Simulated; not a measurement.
# EuZn2P2 (P-3m1): notebook

Runs on EuZn2P2. Level: PBE. Tasks: relaxation of cell and atoms.

Everything below comes from runs of the program. Logs are shortened: lines on timing, memory, paths and dates and some standing lists are left out, and cuts for length are marked.

## (1) The crystal as given

The structure is trigonal, space group P-3m1 (No. 164). The conventional cell has a = 4.064 Å, b = 4.064 Å, c = 6.911 Å, α = 90.00°, β = 90.00°, γ = 120.00°. Eu (site symmetry -3m) has 6 P at 3.00 Å as nearest neighbours. Zn (site symmetry 3m) has 4 P at 2.44 to 2.51 Å as nearest neighbours. P (site symmetry 3m) is surrounded by 4 Zn at 2.44 to 2.51 Å.

The cell is a database's computed one.

## (2) Relaxation of cell and atoms, PBE, collinear spin, ferromagnetic start, target pressure 10 GPa, at which the enthalpy is minimised

input.yaml

```yaml
crystal:
  lattice:
    - [4.0641881185, 0.0, 0.0]
    - [-2.0320940593, 3.5196901564, 0.0]
    - [0.0, 0.0, 6.91072704]
  atoms:
    - { symbol: Eu, position: [0.0, 0.0, 0.0], spin: 7.0 }
    - { symbol: Zn, position: [0.3333333333, 0.6666666667, 0.63405857] }
    - { symbol: Zn, position: [0.6666666667, 0.3333333333, 0.36594143] }
    - { symbol: P, position: [0.3333333333, 0.6666666667, 0.27023382] }
    - { symbol: P, position: [0.6666666667, 0.3333333333, 0.72976618] }
hamiltonian:
  xc: pbe
  pseudopotentials: { kind: paw }
magnetization:
  spin_polarized: true
kpoints:
  mp_grid: { grid: [8, 8, 4] }
scf:
  occupations: { method: fermi_dirac, width: 0.05 }
output:
  forces: true
  stress: true
  eigenvalues: true
  write_density: true
  write_potential: true
  elf: true
  volumetric_format: npy
relax:
  f_tol: 0.01
  max_steps: 40
  cell: { stress_tol: 0.05, p_target: 10.0 }
```

Potentials or basis: built-in PAW.

The run is started by

```console
$ dft run input.yaml --threads 2 --pin off --max-ram 5632MiB --backend cpu --events-out ev --progress --plain --runs-dir out
```

The log of the run:

```text
Warning: RAYON_NUM_THREADS=2 ignored (pool sized by the plan → 2); use --threads N
Engine: dft, aarch64-unknown-linux-gnu
Pseudopotentials: kind: paw
Pseudopotential: Eu, paw, valence charge 17, recommended cutoff 420 eV (normal), Eu.paw
Pseudopotential: Zn, paw, valence charge 12, recommended cutoff 420 eV (normal), Zn.paw
Pseudopotential: P, paw, valence charge 5, recommended cutoff 420 eV (normal), P.paw
Functional definition: PBE
  parameter kappa = 0.804
  parameter beta = 0.06672455060314922
  exchange = pbe_x(kappa = kappa, mu = beta*pi^2/3)
  correlation = pbe_c(beta = beta)
Crystal: 5 atoms, lattice volume = 98.856 Å³
Basis set: ecut = 420 eV, 1955 PW (Γ), exchange–correlation on 60×60×96 points (8 copies of the dense FFT grid, shifted against one another)
Bands: 35, of which v1, the nominal top of the filled ones, is band 26 counted from 1 (25 counted from 0)
Symmetry: 12 space group operations
Space group: P-3m1 (ITA 164), of the structure as read, at distance tolerance 4.6e-5 Å
Magnetic group: BNS 164.85 (UNI 1315), of the structure as read, at distance tolerance 4.6e-5 Å
k-points: 35 of 256
Non-local potential: Eu, projectors of the file, l = 0: 3, l = 1: 2, l = 2: 2, l = 3: 3
Non-local potential: Zn, projectors of the file, l = 0: 2, l = 1: 2, l = 2: 3, l = 3: 1
Non-local potential: P, projectors of the file, l = 0: 2, l = 1: 2, l = 2: 2
PAW form: soft (Blöchl's): semilocal exchange-correlation on the pseudo side does not see the compensation charge
PAW one-centre angular grid: Eu, 590 points (default); XC on 64 Gauss nodes
PAW one-centre angular grid: Zn, 590 points (default); XC on 64 Gauss nodes
PAW one-centre angular grid: P, 110 points (default); XC on 64 Gauss nodes
Initial density: superposition of atomic densities (chi_scale 0.1, normalization cell)
Starting moments: Σ|m| = 7 μB on 1 of 5 sites
Initial wavefunctions: pseudopotential atomic-orbital guess
Functional: x = pbe(κ = 0.804, μ = 0.2195149727645171), c = pbe(β = 0.06672455060314922)
SCF iter   1: F=—  HF=-16920.084426 eV  |F-HF|=—  |Δ(HF+E_count)|=         —  Δρ=3.65e-2 (↑3.65e-2 ↓2.91e-2)  dr2=6.05e0  dr2_m=3.46e-1  M=6.951 μB ∫|m|=7.064 μB  β_m=0.30  ethr=3.10e-3  ⟨swp⟩=7.2  Hψ=11765  notcnv=0
Mixer restart at iter 1: flushing history
preconditioner: auto → Kerker (q_TF=auto, 2.443 Å⁻¹)  [metal: Δε(μ)=0.026 eV  Ē_g=9.870 eV  σ=0.050 eV  W_gap=0.13  n_scr=22 (ndim 8)  ℏωp=26.1 eV  f_vac=0.000  D(μ)=3.74/eV (n_scr^D=34)]
spin=Collinear: Kerker preconditioning applied to the charge; magnetization (m = ρ↑ − ρ↓) channel mixes plain (no charge-response kernel on spin).
SCF iter   2: F=—  HF=-16919.649730 eV  |F-HF|=—  |Δ(HF+E_count)|=   4.35e-1  Δρ=2.24e-2 (↑2.24e-2 ↓1.78e-2)  dr2=2.69e0  dr2_m=1.50e-1  M=6.943 μB ∫|m|=7.061 μB  β_m=0.44  ethr=3.10e-3  ⟨swp⟩=2.8  Hψ=5259  notcnv=0  defer=89
SCF iter   3: F=—  HF=-16919.553228 eV  |F-HF|=—  |Δ(HF+E_count)|=   9.65e-2  Δρ=1.32e-2 (↑1.32e-2 ↓9.14e-3)  dr2=1.02e0  dr2_m=3.75e-2  M=6.972 μB ∫|m|=7.107 μB  β_m=0.48  ethr=3.10e-3  ⟨swp⟩=3.8  Hψ=5176  notcnv=0  defer=93
SCF iter   4: F=—  HF=-16919.598522 eV  |F-HF|=—  |Δ(HF+E_count)|=   4.53e-2  Δρ=5.78e-3 (↑5.78e-3 ↓3.20e-3)  dr2=1.64e-1  dr2_m=3.89e-3  M=6.994 μB ∫|m|=7.145 μB  β_m=0.72  ethr=2.00e-3  ⟨swp⟩=3.8  Hψ=5030  notcnv=0  defer=102
SCF iter   5: F=—  HF=-16919.646521 eV  |F-HF|=—  |Δ(HF+E_count)|=   4.80e-2  Δρ=3.14e-3 (↑3.14e-3 ↓1.75e-3)  dr2=1.87e-2  dr2_m=2.82e-3  M=6.997 μB ∫|m|=7.140 μB  β_m=0.65  ethr=3.22e-4  ⟨swp⟩=3.9  Hψ=6034  notcnv=0  defer=140
SCF iter   6: F=—  HF=-16919.633186 eV  |F-HF|=—  |Δ(HF+E_count)|=   1.33e-2  Δρ=9.77e-4 (↑9.77e-4 ↓9.28e-4)  dr2=7.64e-3  dr2_m=3.01e-5  M=6.998 μB ∫|m|=7.138 μB  β_m=0.83  ethr=3.66e-5  ⟨swp⟩=3.4  Hψ=5105  notcnv=0  defer=144
SCF iter   7: F=—  HF=-16919.633087 eV  |F-HF|=—  |Δ(HF+E_count)|=   9.87e-5  Δρ=1.07e-3 (↑1.07e-3 ↓5.74e-4)  dr2=1.86e-3  dr2_m=1.43e-4  M=6.997 μB ∫|m|=7.129 μB  β_m=0.91  ethr=1.50e-5  ⟨swp⟩=2.4  Hψ=4635  notcnv=0  defer=144
SCF iter   8: F=—  HF=-16919.633924 eV  |F-HF|=—  |Δ(HF+E_count)|=   8.37e-4  Δρ=2.57e-4 (↑2.57e-4 ↓1.48e-4)  dr2=2.30e-4  dr2_m=1.01e-5  M=6.996 μB ∫|m|=7.128 μB  β_m=0.96  ethr=3.65e-6  ⟨swp⟩=2.0  Hψ=4557  notcnv=0  defer=144
[... 112 lines left out ...]
SCF iter   4: F=—  HF=-16919.333861 eV  |F-HF|=—  |Δ(HF+E_count)|=   1.13e-6  Δρ=4.78e-7 (↑4.78e-7 ↓1.05e-7)  dr2=1.46e-10  dr2_m=4.66e-11  M=6.989 μB ∫|m|=7.117 μB  β_m=0.75  ethr=1.02e-11  ⟨swp⟩=2.3  Hψ=4125  notcnv=0
SCF iter   5: F=—  HF=-16919.333860 eV  |F-HF|=—  |Δ(HF+E_count)|=   9.95e-7  Δρ=1.54e-7 (↑1.54e-7 ↓1.26e-7)  dr2=3.00e-11  dr2_m=9.09e-13  M=6.989 μB ∫|m|=7.117 μB  β_m=0.62  ethr=1.00e-12  ⟨swp⟩=2.1  Hψ=4137  notcnv=0
SCF iter   6: F=—  HF=-16919.333860 eV  |F-HF|=—  |Δ(HF+E_count)|=  3.64e-12  Δρ=8.79e-8 (↑8.79e-8 ↓3.14e-8)  dr2=8.68e-12  dr2_m=1.36e-12  M=6.989 μB ∫|m|=7.117 μB  β_m=0.81  ethr=1.00e-12  ⟨swp⟩=1.5  Hψ=2818  notcnv=0
SCF iter   7: F=—  HF=-16919.333860 eV  |F-HF|=—  |Δ(HF+E_count)|=  3.64e-11  Δρ=1.31e-7 (↑1.31e-7 ↓2.72e-8)  dr2=2.01e-11  dr2_m=3.31e-12  M=6.989 μB ∫|m|=7.117 μB  β_m=0.80  ethr=1.00e-12  ⟨swp⟩=1.1  Hψ=2454  notcnv=0  recentre
SCF iter   8: F=-16919.333860 eV  HF=-16919.333860 eV  |F-HF|=5.09e-11  |Δ(HF+E_count)|=  7.28e-12  Δρ=2.13e-7 (↑2.13e-7 ↓1.45e-8)  dr2=4.57e-11  dr2_m=9.13e-12  M=6.989 μB ∫|m|=7.117 μB  ethr=1.00e-12  ⟨swp⟩=6.3  Hψ=12964  notcnv=0
SCF 8 converged in 8 iterations: F = -16919.333860 eV  dr2 = 4.57e-11
relax step   8: F+E_penalty+E_count = -16919.33385986 eV  Δ(F+E_penalty+E_count) = +2.830e-5 eV  max|allowed force component| = 7.216e-4 eV/Å  Δτ_max = 0.0000 Å  P = +10.007 GPa  Ω = 88.296 Å³  stress off target by 6.88e-3 GPa  SCF on the basis re-selected at this cell (its energy is not comparable with the rows above)  (8 SCF iters)
[... 1 line left out ...]
SCF converged after 8 iterations
Magnetization: 6.9885 μB (28.9943 up, 22.0057 down)
Absolute magnetization: 7.1219 μB (∫|ρ↑−ρ↓|, with the PAW one-centre terms)
Spin contamination: 0.0271 ħ² per cell (⟨S²⟩ above its minimum at these occupations)
Per-site moments (μB) at R_I (Å): [(6.6338652844932815, 1.1759771878119314), (0.007178478653672686, 0.979042076754199), (0.007178478653672746, 0.9790420767541987), (-0.018932207001922274, 0.9790420767541987), (-0.01893220700192208, 0.979042076754199)]
Free energy (F): -16919.333860 eV
Harris-Foulkes:  -16919.333860 eV  (|F-HF|=5.09e-11)
Internal energy: -16919.320067 eV  (E = F + TS)
E sigma→0 (E₀):  -16919.326963 eV
Entropy (-TS):   -0.013793 eV (-2.759 meV/atom)
Fermi energy:    12.038006 eV
--- Per-component energies (eV) ---
  E_band       = 167.166053
  E_kinetic    = 770.506218
  E_local      = -5341.472361  (includes V_loc(G=0)·N_el)
  E_nonlocal   = 1752.255896
  E_hartree    = 2219.916910
  E_xc         = -584.317370
  E_vxc        = -441.165589  (∫ρ·V_xc dr)
  E_paw        = -11170.843136  (= ΣΔE_a)
  E_vpaw       = -1012.790917  (= ΣTr[D̂ρ^β])
  E_aug_tail   = -0.000715  (compensation charges beyond the density's cutoff)
  E_ewald      = -4565.365509
  E_smearing   = -0.013793  (= −TS)
  E_closure    = -0.000000  (closes the sum)
  Σ components = -16919.333860   (vs F -16919.333860, Δ=0.00e0)
--- Forces (eV/Å), atoms counted from 1 ---
  atom   1  Eu    -0.00000000    -0.00000000     0.00000000
  atom   2  Zn     0.00000000     0.00000000    -0.00040765
  atom   3  Zn    -0.00000000    -0.00000000     0.00040765
  atom   4  P      0.00000000     0.00000000     0.00072159
  atom   5  P     -0.00000000    -0.00000000    -0.00072159
  max |Σ_I F_I| component: 1.85e-17 eV/Å
--- Stress (GPa, compression-positive) ---
       10.006851      -0.000000       0.000000
       -0.000000      10.006851      -0.000000
        0.000000      -0.000000      10.006876
  P = ⅓ Tr σ = 10.0069 GPa (100.069 kbar)
--- Band table (eV; the first three rows and the last of 70) ---
[... 4 lines left out ...]
--- Relaxed structure (6 steps of the walk, 6 accepted, 2 SCFs on fresh bases) ---
  F+E_penalty+E_count = -16919.33385986 eV   max|allowed force component| = 7.216e-4 eV/Å   (the final SCF, on the basis selected at the relaxed cell)
  cell:  # Å, volume = 88.2957 Å³
    - [3.944075181584923, 2.8014424192252778e-11, 1.6351549425623742e-18]
    - [-1.9720375908167225, 3.415669301674259, 4.467326381737979e-18]
    - [2.7804100465689625e-18, 1.0376631560770531e-17, 6.554180204736132]
  atoms:
    - { symbol: Eu, position: [5.533585315862933e-34, 1.4868106390347397e-34, -1.5688684652278135e-21] }
    - { symbol: Zn, position: [0.33333333333333326, 0.6666666666666666, 0.6361780612137559] }
    - { symbol: Zn, position: [0.6666666666666665, 0.3333333333333332, 0.3638219387862437] }
    - { symbol: P, position: [0.33333333333333326, 0.6666666666666666, 0.2617050670450389] }
    - { symbol: P, position: [0.6666666666666665, 0.3333333333333332, 0.7382949329549607] }
```

Run time: 71 s. Hardware: 2 threads of Arm Neoverse V2, shared host; peak memory 0.54 GiB.

Results:

```
Free energy                                            : -16919.3339 eV
Relaxed volume                                         : 17.66 Å³/atom
Relaxed cell                                           : a = 3.944 Å, b = 3.944 Å, c = 6.554 Å, α = 90.00°, β = 90.00°, γ = 120.00°
Space group after relaxing (to 0.05 Å)                 : P-3m1 (No. 164)
Energy change on relaxing (the enthalpy is what falls) : +59.9 meV/atom
Ionic steps                                            : 8
Pressure after relaxing                                : 10.0 GPa
Band gap on the k mesh                                 : none (metal or under the smearing width)
Net moment                                             : 6.99 μB per cell
Absolute moment                                        : 7.12 μB per cell
Site moments                                           : Eu +6.63; Zn +0.01; P -0.02 μB
```

Step by step:
```tsv
step	energy change (eV)	largest force (eV/Å)	volume (Å³)
1	0.0000	0.2021	98.86
2	0.2786	0.3493	88.75
3	0.2931	0.0386	88.33
4	0.2928	0.0166	88.33
5	0.2926	0.0043	88.33
6	0.2974	0.0047	88.33
7	0.2997	0.0007	88.30
8	0.2997	0.0007	88.30
```

Final structure:
```cif
data_structure
_symmetry_space_group_name_H-M 'P 1'
_symmetry_Int_Tables_number 1
_cell_length_a 3.9441
_cell_length_b 3.9441
_cell_length_c 6.5542
_cell_angle_alpha 90.000
_cell_angle_beta 90.000
_cell_angle_gamma 120.000
_cell_volume 88.30
loop_
_atom_site_label
_atom_site_type_symbol
_atom_site_fract_x
_atom_site_fract_y
_atom_site_fract_z
_atom_site_occupancy
Eu1 Eu 0.00000 0.00000 0.00000 1
Zn1 Zn 0.33333 0.66667 0.63618 1
Zn2 Zn 0.66667 0.33333 0.36382 1
P1 P 0.33333 0.66667 0.26171 1
P2 P 0.66667 0.33333 0.73829 1
```

Caveat: the plane-wave basis is chosen anew once the cell has moved, so the energies of steps on either side of that aren't comparable; spin-orbit coupling is left out, which moves the levels of the heavy elements; a cell with one magnetic atom can't hold antiferromagnetic order, which such compounds often take; without U or exact exchange the f levels are misplaced, which can shift volumes.

## (3) Relaxation of cell and atoms, PBE, collinear spin, ferromagnetic start, target pressure 20 GPa, at which the enthalpy is minimised

Edit input.yaml of step 2 so:

```diff
@@ -31,2 +31,2 @@
   max_steps: 40
-  cell: { stress_tol: 0.05, p_target: 10.0 }
+  cell: { stress_tol: 0.05, p_target: 20.0 }
```

Potentials or basis: built-in PAW.

The run is started by

```console
$ dft run input.yaml --threads 2 --pin off --max-ram 5632MiB --backend cpu --events-out ev --progress --plain --runs-dir out
```

Run time: 70 s. Hardware: 2 threads of Arm Neoverse V2, shared host; peak memory 0.54 GiB.

Results (log left out):

```
Free energy                                            : -16918.7152 eV
Relaxed volume                                         : 16.31 Å³/atom
Relaxed cell                                           : a = 3.850 Å, b = 3.850 Å, c = 6.353 Å, α = 90.00°, β = 90.00°, γ = 120.00°
Space group after relaxing (to 0.05 Å)                 : P-3m1 (No. 164)
Energy change on relaxing (the enthalpy is what falls) : +183.7 meV/atom
Ionic steps                                            : 7
Pressure after relaxing                                : 20.0 GPa
Largest force after relaxing                           : 0.005 eV/Å
Band gap on the k mesh                                 : none (metal or under the smearing width)
Net moment                                             : 6.97 μB per cell
Absolute moment                                        : 7.10 μB per cell
Site moments                                           : Eu +6.57; Zn +0.01; P -0.02 μB
```

Forces on the atoms (eV/Å):
```
Eu   0.000  0.000  0.000
Zn   0.000  0.000  0.005
Zn   0.000  0.000 -0.005
P    0.000  0.000 -0.005
P    0.000  0.000  0.005
```

Step by step:
```csv
step,energy change (eV),largest force (eV/Å),volume (Å³)
1,0.0000,0.2021,98.86
2,0.3994,0.1311,86.82
3,1.1040,0.0840,80.10
4,0.8934,0.0191,81.69
5,0.9094,0.0054,81.56
6,0.9111,0.0050,81.54
7,0.9184,0.0053,81.54
```

Final structure:
```yaml
crystal:
  lattice:
    - [3.84970, 0.00000, 0.00000]
    - [-1.92485, 3.33393, 0.00000]
    - [0.00000, 0.00000, 6.35349]
  atoms:
    - { symbol: Eu, position: [0.00000, 0.00000, 0.00000] }
    - { symbol: Zn, position: [0.33333, 0.66667, 0.63642] }
    - { symbol: Zn, position: [0.66667, 0.33333, 0.36358] }
    - { symbol: P, position: [0.33333, 0.66667, 0.25838] }
    - { symbol: P, position: [0.66667, 0.33333, 0.74162] }
```

Levels at points of the mesh, in eV from the Fermi level:
Spin up:
```
             k point  band 25  band 26  band 27  band 28  band 29  band 30  band 31  band 32  band 33  band 34
  (0.00, 0.00, 0.00)    -0.44    -0.29     0.37     0.47     0.47     0.63     1.16     1.32     1.32     2.22
 (0.00, 0.00, -0.50)    -0.44    -0.32    -0.29    -0.03    -0.03     0.48     1.30     1.30     2.21     4.14
 (0.00, -0.50, 0.00)    -0.46    -0.41    -0.41    -0.31    -0.30    -0.23     2.67     3.19     4.78     4.87
(0.00, -0.50, -0.50)    -0.48    -0.42    -0.40    -0.36    -0.10    -0.04     1.48     2.64     2.88     3.11
```
Spin down:
| k point | band 18 | band 19 | band 20 | band 21 | band 22 | band 23 | band 24 | band 25 | band 26 | band 27 |
| --- | --- | --- | --- | --- | --- | --- | --- | --- | --- | --- |
| (0.00, 0.00, 0.00) | -2.54 | -2.54 | -0.79 | -0.72 | -0.72 | 0.74 | 1.26 | 1.85 | 1.85 | 2.40 |
| (0.00, 0.00, -0.50) | -2.92 | -1.96 | -1.96 | -1.73 | -1.73 | 0.71 | 1.61 | 1.86 | 1.86 | 3.52 |
| (0.00, -0.50, 0.00) | -5.17 | -3.57 | -3.39 | -3.36 | -2.66 | 0.04 | 2.78 | 3.00 | 3.60 | 3.79 |
| (0.00, -0.50, -0.50) | -6.25 | -4.01 | -3.99 | -1.75 | -1.59 | -0.09 | 1.22 | 2.80 | 2.95 | 3.62 |

Caveat: the volume moved by over 15 %; the plane-wave basis is chosen anew once the cell has moved, so the energies of steps on either side of that aren't comparable; spin-orbit coupling is left out, which moves the levels of the heavy elements; a cell with one magnetic atom can't hold antiferromagnetic order, which such compounds often take; without U or exact exchange the f levels are misplaced, which can shift volumes.

## (4) Relaxation of cell and atoms, PBE, collinear spin, ferromagnetic start, target pressure 30 GPa, at which the enthalpy is minimised

Edit input.yaml of step 3 so:

```diff
@@ -31,2 +31,2 @@
   max_steps: 40
-  cell: { stress_tol: 0.05, p_target: 20.0 }
+  cell: { stress_tol: 0.05, p_target: 30.0 }
```

The run is started by

```console
$ dft run input.yaml --threads 2 --pin off --max-ram 5632MiB --backend cpu --events-out ev --progress --plain --runs-dir out
```

Wall time 71 s (2 threads of Arm Neoverse V2, shared host); peak memory 0.54 GiB.

Results (log left out):

```
Free energy                                            : -16917.9624 eV
Relaxed volume                                         : 15.33 Å³/atom
Relaxed cell                                           : a = 3.780 Å, b = 3.780 Å, c = 6.196 Å, α = 90.00°, β = 90.00°, γ = 120.00°
Space group after relaxing (to 0.05 Å)                 : P-3m1 (No. 164)
Energy change on relaxing (the enthalpy is what falls) : +334.2 meV/atom
Ionic steps                                            : 8
Pressure after relaxing                                : 30.0 GPa
Band gap on the k mesh                                 : none (metal or under the smearing width)
Net moment                                             : 6.95 μB per cell
Absolute moment                                        : 7.08 μB per cell
Site moments                                           : Eu +6.52; Zn +0.01; P -0.01 μB
```

Step by step:
```tsv
step	energy change (eV)	largest force (eV/Å)	volume (Å³)
1	0.0000	0.2021	98.86
2	0.4373	0.0616	86.34
3	1.7750	0.0400	76.11
4	1.6429	0.0264	76.78
5	1.6576	0.0030	76.70
6	1.6661	0.0012	76.70
7	1.6711	0.0004	76.67
8	1.6712	0.0004	76.67
```

Final structure:
```
Eu Zn P
1.0
     3.78016    0.00000    0.00000
    -1.89008    3.27372    0.00000
     0.00000    0.00000    6.19573
Eu Zn P
1 2 2
Cartesian
  0.0000 0.0000 0.0000
  0.0000 2.1825 3.9452
  1.8901 1.0912 2.2505
  0.0000 2.1825 1.5839
  1.8901 1.0912 4.6119
```

Levels at points of the mesh, in eV from the Fermi level:
Spin up:
```
             k point  band 25  band 26  band 27  band 28  band 29  band 30  band 31  band 32  band 33  band 34
  (0.00, 0.00, 0.00)    -0.49    -0.32     0.54     0.56     0.57     0.57     1.19     1.19     1.35     2.64
 (0.00, 0.00, -0.50)    -0.48    -0.34    -0.32    -0.01    -0.01     0.63     1.17     1.17     2.38     4.51
 (0.00, -0.50, 0.00)    -0.51    -0.46    -0.46    -0.33    -0.32    -0.25     2.87     3.41     4.86     5.14
(0.00, -0.50, -0.50)    -0.54    -0.47    -0.45    -0.39    -0.05    -0.01     1.55     2.96     3.09     3.12
```
Spin down:
| k point | band 20 | band 21 | band 22 | band 23 | band 24 | band 25 |
| --- | --- | --- | --- | --- | --- | --- |
| (0.00, 0.00, 0.00) | -0.82 | -0.69 | -0.69 | 0.94 | 1.20 | 1.73 |
| (0.00, 0.00, -0.50) | -2.11 | -1.76 | -1.76 | 0.88 | 1.58 | 1.74 |
| (0.00, -0.50, 0.00) | -3.50 | -3.36 | -2.78 | 0.04 | 2.81 | 3.21 |
| (0.00, -0.50, -0.50) | -4.17 | -1.72 | -1.57 | -0.24 | 1.24 | 2.88 |

Caveat: the volume moved by over 15 %; the plane-wave basis is chosen anew once the cell has moved, so the energies of steps on either side of that aren't comparable; spin-orbit coupling is left out, which moves the levels of the heavy elements; a cell with one magnetic atom can't hold antiferromagnetic order, which such compounds often take; without U or exact exchange the f levels are misplaced, which can shift volumes. The state reached can hang on the start; a lower one may exist.

## (5) The runs side by side

| cell | target pressure (GPa) | gap on the mesh (eV) | pressure (GPa) | moment (μB) |
| --- | --- | --- | --- | --- |
| relaxed to 10 GPa | 10 | none | 10.0 | 6.99 |
| relaxed to 20 GPa | 20 | none | 20.0 | 6.97 |
| relaxed to 30 GPa | 30 | none | 30.0 | 6.95 |

Alike in all rows: task relaxation of cell and atoms; level PBE; potentials or basis built-in PAW; spin collinear, ferromagnetic start; k mesh 8 × 8 × 4; cutoff (eV) 420; smearing fermi-dirac 0.05 eV.

Caveats: the plane-wave basis is chosen anew once the cell has moved, so the energies of steps on either side of that aren't comparable; spin-orbit coupling is left out, which moves the levels of the heavy elements; a cell with one magnetic atom can't hold antiferromagnetic order, which such compounds often take; without U or exact exchange the f levels are misplaced, which can shift volumes; the volume moved by over 15 % (some runs).

Total energies depend on the potentials used, so only differences within one code and one set of settings carry meaning.
